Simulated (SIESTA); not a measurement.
## ZnSnAs2 under changes of volume

One of the cells (25.038 Å³/atom); the others are scaled copies at fixed shape and fractional positions:

```xyz
8
Lattice="-2.9255 2.9255 5.8510 2.9255 -2.9255 5.8510 2.9255 2.9255 -5.8510" Properties=species:S:1:pos:R:3 pbc="T T T"
Sn    2.9255    0.0000    2.9255
Sn    0.0000    0.0000    5.8510
As    4.3883    1.3867   -1.4628
As    1.5388    1.4627    7.3137
As   -1.4627    1.5388    4.3882
As    1.3867    1.4627    1.4627
Zn    0.0000    2.9255    2.9255
Zn    0.0000    0.0000    0.0000
```

- Program: SIESTA 5.4.2
- Functional: LDA
- Potentials or basis: PseudoDojo 0.4 standard (LDA files)
- Basis: DZP (energy shift 0.003 Ry; two zetas on semicore shells)
- Grid cutoff: 800 Ry
- Energy shift: 0.003 Ry
- k mesh: 5 × 5 × 5
- Occupations: fermi-dirac, width 0.05 eV
- Spin: no spin polarisation

```csv
volume (Å³/atom),energy over the lowest point (meV/atom),pressure (GPa),largest force (eV/Å)
23.536,11.37,3.6,0.938
24.037,3.09,1.8,0.866
24.537,0.00,0.2,0.800
25.038,1.46,-1.1,0.736
25.539,7.01,-2.4,0.677
26.040,16.25,-3.5,0.620
26.540,?,?,?
```

**Question.** What does the run at 26.540 Å³/atom give?

**Answer.** Energy over the lowest point 28.75 meV/atom; pressure -4.5 GPa; largest force 0.568 eV/Å.

Worked out: A Birch-Murnaghan fit of order 3 (a polynomial in V^(-2/3)) to the other rows has its minimum at 24.62 Å³/atom with B0 = V·E''(V) = 71 GPa and B' = 4.6 at fixed shape and positions, which overstates the stiffness. It gives 28.71 meV/atom at 26.540 Å³/atom, against the run's 28.75, and -dE/dV = -4.5 GPa, against -4.5.

Energies are extrapolated to zero smearing.

Caveats: short orbitals over semicore shells can move pressures by several GPa; the basis of atomic orbitals isn't converged, which shifts pressures, moduli and gaps.

Time and hardware: 7 timed runs behind this (LDA single point; inputs of 8 atoms) took 1.8 to 2 min of wall time each (median 1.9 min), on one thread of AMD EPYC 9R45 (Zen 5). Launch command of the longest: `siesta ZnSnAs2.fdf > ZnSnAs2.out 2>&1`. The hosts were shared, so the times are rough.
